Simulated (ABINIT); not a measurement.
# InAs (F-43m) in ABINIT: reference runs, part 2 of 2

ABINIT 10.8.3 (patched build). Earlier steps stand in the parts before.

### Step 5. Equation of state, PBE

The input, run.abi:

```
# Datasets: one volume each
ndtset 7
getwfk -1
scalecart1 3*0.9795861087
scalecart2 3*0.9864848297
scalecart3 3*0.9932883884
scalecart4 3*1.0000000000
scalecart5 3*1.0066227096
scalecart6 3*1.0131594038
scalecart7 3*1.0196128224

# Pseudopotentials
pp_dirpath "./"
pseudos "In.GGA_PBE-JTH.xml, As.GGA_PBE-JTH.xml"

# Structure
acell 3*1.0 Angstrom
rprim
     0.0000000000     3.0180000000     3.0180000000
     3.0180000000     0.0000000000     3.0180000000
     3.0180000000     3.0180000000     0.0000000000
ntypat 2
znucl 49 33
natom 2
typat 1 2
xred
     0.0000000000     0.0000000000     0.0000000000
     0.7500000000     0.7500000000     0.7500000000

# Plane-wave basis
ecut 22.0
pawecutdg 44.0

# k points
kptopt 1
ngkpt 8 8 8
nshiftk 1
shiftk 0.0 0.0 0.0

# Exchange and correlation
ixc 11

# Bands and occupations
nband 18
occopt 3
tsmear 0.00183747

# SCF cycle
nstep 100
tolvrs 1.0e-9

# Output
iomode 3
prtwf 1
prtden 0
prteig 0
prtebands 0
enunit 2
```

Potentials or basis: JTH PAW PBE v2.0.

On the command line:

```bash
$ abinit run.abi > log 2>&1
```

run.abo:

```text
.Version 10.8.3 of ABINIT
 DATASET    1 : space group F-4 3 m (#216); Bravais cF (face-center cubic)
================================================================================
 Values of the parameters that define the memory need for DATASET  1.
     intxc =       0    ionmov =       0      iscf =      17    lmnmax =      18
     lnmax =       6     mgfft =      36  mpssoang =       3    mqgrid =    3001
     natom =       2  nloc_mem =       2    nspden =       1   nspinor =       1
    nsppol =       1      nsym =      24    n1xccc =       1    ntypat =       2
    occopt =       3   xclevel =       2
       mpw =        1747          nfft =       46656          nkpt =          29
 PAW method is used; the additional fine FFT grid is defined by:
   mgfftf=        48    nfftf =    110592
================================================================================
================================================================================
[... 71 lines left out ...]
 DATASET    7 : space group F-4 3 m (#216); Bravais cF (face-center cubic)
================================================================================
 Values of the parameters that define the memory need for DATASET  7.
     intxc =       0    ionmov =       0      iscf =      17    lmnmax =      18
     lnmax =       6     mgfft =      36  mpssoang =       3    mqgrid =    3001
     natom =       2  nloc_mem =       2    nspden =       1   nspinor =       1
    nsppol =       1      nsym =      24    n1xccc =       1    ntypat =       2
    occopt =       3   xclevel =       2
       mpw =        1964          nfft =       46656          nkpt =          29
 PAW method is used; the additional fine FFT grid is defined by:
   mgfftf=        50    nfftf =    125000
================================================================================
================================================================================

--------------------------------------------------------------------------------
------------- Echo of variables that govern the present computation ------------
--------------------------------------------------------------------------------
 -outvars: echo values of preprocessed input variables --------
            acell      1.8897261259E+00  1.8897261259E+00  1.8897261259E+00 Bohr
              amu      1.14820000E+02  7.49215900E+01
             ecut      2.20000000E+01 Hartree
           enunit           2
           getwfk          -1
              ixc          11
           jdtset        1    2    3    4    5    6    7
         kptrlatt        8    0    0      0    8    0      0    0    8
          kptrlen1     6.32070768E+01
          kptrlen2     6.36522117E+01
          kptrlen3     6.40912064E+01
          kptrlen4     6.45242682E+01
          kptrlen5     6.49515937E+01
          kptrlen6     6.53733691E+01
          kptrlen7     6.57897712E+01
            natom           2
            nband          18
           ndtset           7
            ngfft          36      36      36
          ngfftdg1         48      48      48
          ngfftdg2         48      48      48
          ngfftdg3         48      48      48
          ngfftdg4         50      50      50
          ngfftdg5         50      50      50
          ngfftdg6         50      50      50
          ngfftdg7         50      50      50
             nkpt          29
            nstep         100
             nsym          24
           ntypat           2
           occopt           3
        pawecutdg      4.40000000E+01 Hartree
[... 38 lines left out ...]
           xangst5     0.0000000000E+00  0.0000000000E+00  0.0000000000E+00
                       4.5569810064E+00  4.5569810064E+00  4.5569810064E+00
           xangst6     0.0000000000E+00  0.0000000000E+00  0.0000000000E+00
                       4.5865726210E+00  4.5865726210E+00  4.5865726210E+00
           xangst7     0.0000000000E+00  0.0000000000E+00  0.0000000000E+00
                       4.6157872470E+00  4.6157872470E+00  4.6157872470E+00
            xcart1     0.0000000000E+00  0.0000000000E+00  0.0000000000E+00
                       8.3801536153E+00  8.3801536153E+00  8.3801536153E+00
            xcart2     0.0000000000E+00  0.0000000000E+00  0.0000000000E+00
                       8.4391707259E+00  8.4391707259E+00  8.4391707259E+00
            xcart3     0.0000000000E+00  0.0000000000E+00  0.0000000000E+00
                       8.4973737430E+00  8.4973737430E+00  8.4973737430E+00
            xcart4     0.0000000000E+00  0.0000000000E+00  0.0000000000E+00
                       8.5547901720E+00  8.5547901720E+00  8.5547901720E+00
            xcart5     0.0000000000E+00  0.0000000000E+00  0.0000000000E+00
                       8.6114460630E+00  8.6114460630E+00  8.6114460630E+00
            xcart6     0.0000000000E+00  0.0000000000E+00  0.0000000000E+00
                       8.6673661103E+00  8.6673661103E+00  8.6673661103E+00
            xcart7     0.0000000000E+00  0.0000000000E+00  0.0000000000E+00
                       8.7225737523E+00  8.7225737523E+00  8.7225737523E+00
             xred      0.0000000000E+00  0.0000000000E+00  0.0000000000E+00
                       7.5000000000E-01  7.5000000000E-01  7.5000000000E-01
            znucl       49.00000   33.00000

================================================================================

 chkinp: Checking input parameters for consistency, jdtset=   1.

 chkinp: Checking input parameters for consistency, jdtset=   2.
[... 40 lines left out ...]
 getcut: wavevector=  0.0000  0.0000  0.0000  ngfft=  48  48  48
         ecut(hartree)=     44.000   => boxcut(ratio)=   2.03458

--- Pseudopotential description ------------------------------------------------
- pspini: atom type   1  psp file is ./In.GGA_PBE-JTH.xml
 Pseudopotential format is: paw10
 basis_size (lnmax)=  6 (lmn_size= 18), orbitals=   0   0   1   1   2   2
 Spheres core radius: rc_sph= 2.50644782
 Shapefunction is BESSEL type: shapef(r,l)=aa(1,l)*jl(q(1,l)*r)+aa(2,l)*jl(q(2,l)*r)
 Radius for shape functions =  1.40569481
 Compensation charge density is not taken into account in XC energy/potential

- pspini: atom type   2  psp file is ./As.GGA_PBE-JTH.xml
 Pseudopotential format is: paw10
 basis_size (lnmax)=  6 (lmn_size= 18), orbitals=   0   0   1   1   2   2
 Spheres core radius: rc_sph= 2.10391912
 Shapefunction is BESSEL type: shapef(r,l)=aa(1,l)*jl(q(1,l)*r)+aa(2,l)*jl(q(2,l)*r)
 Radius for shape functions =  1.70360438
 Compensation charge density is not taken into account in XC energy/potential

   1.37430372E+03                                ecore*ucvol(ha*bohr**3)
--------------------------------------------------------------------------------

[... 1313 lines left out ...]
-Cartesian components of stress tensor (GPa)         [Pressure=  7.9591E-01 GPa]
- sigma(1 1)= -7.95905853E-01  sigma(3 2)=  0.00000000E+00
- sigma(2 2)= -7.95905853E-01  sigma(3 1)=  0.00000000E+00
- sigma(3 3)= -7.95905853E-01  sigma(2 1)=  0.00000000E+00

== END DATASET(S) ==============================================================
================================================================================

 -outvars: echo values of variables after computation  --------
            acell      1.8897261259E+00  1.8897261259E+00  1.8897261259E+00 Bohr
           etotal1    -1.7191935442E+02
           etotal2    -1.7192143248E+02
           etotal3    -1.7192308978E+02
           etotal4    -1.7192435070E+02
           etotal5    -1.7192528490E+02
           etotal6    -1.7192590790E+02
           etotal7    -1.7192625118E+02
            fcart1     1.2049205838E-29  1.2049205838E-29 -3.6147617515E-29
                      -1.2049205838E-29 -1.2049205838E-29  3.6147617515E-29
            fcart2    -3.7390446566E-31 -3.7390446566E-31  1.1217133970E-30
                       3.7390446566E-31  3.7390446566E-31 -1.1217133970E-30
            fcart3     2.4322992423E-29  2.3951649027E-29 -7.2597633873E-29
                      -2.4322992423E-29 -2.3951649027E-29  7.2597633873E-29
            fcart4    -0.0000000000E+00 -0.0000000000E+00 -0.0000000000E+00
                      -0.0000000000E+00 -0.0000000000E+00 -0.0000000000E+00
            fcart5    -2.3084734743E-29 -2.3451159104E-29  6.9987052950E-29
                       2.3084734743E-29  2.3451159104E-29 -6.9987052950E-29
[... 38 lines left out ...]
                       0.0000000000E+00  0.0000000000E+00  0.0000000000E+00
           xangst1     0.0000000000E+00  0.0000000000E+00  0.0000000000E+00
                       4.4345863141E+00  4.4345863141E+00  4.4345863141E+00
           xangst2     0.0000000000E+00  0.0000000000E+00  0.0000000000E+00
                       4.4658168241E+00  4.4658168241E+00  4.4658168241E+00
           xangst3     0.0000000000E+00  0.0000000000E+00  0.0000000000E+00
                       4.4966165343E+00  4.4966165343E+00  4.4966165343E+00
           xangst4     0.0000000000E+00  0.0000000000E+00  0.0000000000E+00
                       4.5270000000E+00  4.5270000000E+00  4.5270000000E+00
           xangst5     0.0000000000E+00  0.0000000000E+00  0.0000000000E+00
                       4.5569810064E+00  4.5569810064E+00  4.5569810064E+00
           xangst6     0.0000000000E+00  0.0000000000E+00  0.0000000000E+00
                       4.5865726210E+00  4.5865726210E+00  4.5865726210E+00
           xangst7     0.0000000000E+00  0.0000000000E+00  0.0000000000E+00
                       4.6157872470E+00  4.6157872470E+00  4.6157872470E+00
             xred      0.0000000000E+00  0.0000000000E+00  0.0000000000E+00
                       7.5000000000E-01  7.5000000000E-01  7.5000000000E-01
 Calculation completed.
```

Hardware: 1 thread of Intel Xeon 6975P-C (Granite Rapids), shared host.

Results:

```yaml
Equilibrium_volume: "29.65 Å³/atom (rough: see the caveat)"
Bulk_modulus: 48 GPa (rough)
```

Energy against volume, from the lowest point:
```
volume (Å³/atom)  energy (meV/atom)
          25.840              93.84
          26.389              65.56
          26.939              43.01
          27.489              25.86
          28.039              13.15
          28.588               4.67
          29.138               0.00
```

Caveat: pressures at fixed basis lie under the slope of the energies; the minimum lies near or beyond the end of the volumes run.

### Step 6. The runs side by side

```tsv
task	cell	gap on the mesh (eV)	pressure (GPa)
single point	as given	none	4.3
single point	atoms moved at random, drawn with an rms of 0.05 Å	none	4.3
equation of state	as given	-	-
```

Alike in all rows: level PBE; potentials or basis JTH PAW PBE v2.0; no spin polarisation; k mesh 8 × 8 × 8; cutoff (eV) 599; smearing fermi-dirac 0.05 eV.

Caveats: this crystal is a semiconductor, whose small gap the functional closes, so the metal is an error of the method (some runs); pressures at fixed basis lie under the slope of the energies (some runs); the minimum lies near or beyond the end of the volumes run (some runs).

Absolute energies hang on the potentials; compare differences alone.

### Step 7. Against experiment

Step 2. A measured gap of InAs is 0.418 eV (direct; 4.2 K; a printed reference work, data compilation); the calculated 0.00 eV misses it by -0.42 eV. Spin-orbit coupling on As, In is left out. The value is that of PBE on a finite k mesh, which can miss the band edges, without temperature or zero-point motion. Semilocal functionals fall short of measured gaps as a rule.

Step 3. Measured gap of InAs: 0.418 eV (direct; 4.2 K; a printed reference work, data compilation). This calculation gives 0.00 eV (-0.42 eV). Spin-orbit coupling on As, In is left out. The value is that of PBE on a finite k mesh, which can miss the band edges, without temperature or zero-point motion. Semilocal functionals fall short of measured gaps as a rule.
